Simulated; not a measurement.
A crystal relaxed with r2SCAN has space group I4/mmm (No. 139) and a = 4.644 Å, c = 14.509 Å.

```tsv
atom	site	x	y	z
Cs	4e	0.0000	0.0000	0.3568
Xx	2a	0.0000	0.0000	0.0000
F	4e	0.0000	0.0000	0.1546
F	4c	0.5000	0.0000	0.0000
```

With r2SCAN the valence top lies at X and the conduction bottom at Γ, 2.59 eV higher; the smallest vertical gap, at S₀–Γ (0.60 of the way from S₀), is 3.98 eV. HSE06 gives an indirect gap of 3.79 eV, from P to Γ; the least direct gap is 5.27 eV at S₀–Γ (0.60 of the way from S₀). Meshes: r2SCAN 8×8×8, HSE06 4×4×4.

Q: Which element is Xx?
A. Hg
B. Mg
C. Zn
D. Cd

A: A. Xx is Hg: Cs2HgF4 (I4/mmm) from a database structure. Cs is surrounded by 9 F at 2.93–3.29 Å; Hg is surrounded by 6 F at 2.24–2.32 Å; F is surrounded by 1 Hg at 2.24 Å and 5 Cs at 2.93–3.29 Å; F is surrounded by 2 Hg at 2.32 Å and 4 Cs at 3.12 Å.

No spin polarisation and no zero-point or thermal motion.

No spin-orbit coupling is included; it can move band edges with weight on the heavy atoms by tenths of an eV.

Cost: 6 timed runs behind this (inputs of 7 atoms) needed 11 s to 2.9 min of wall time each (median 69 s), on 4 threads of Arm Neoverse V1. Among them: r2SCAN single point, 16 s; r2SCAN relaxation, 80 s; HSE06 single point, 2.9 min. Each time covers all that its run computed. The hosts were shared, and the program was a development build.
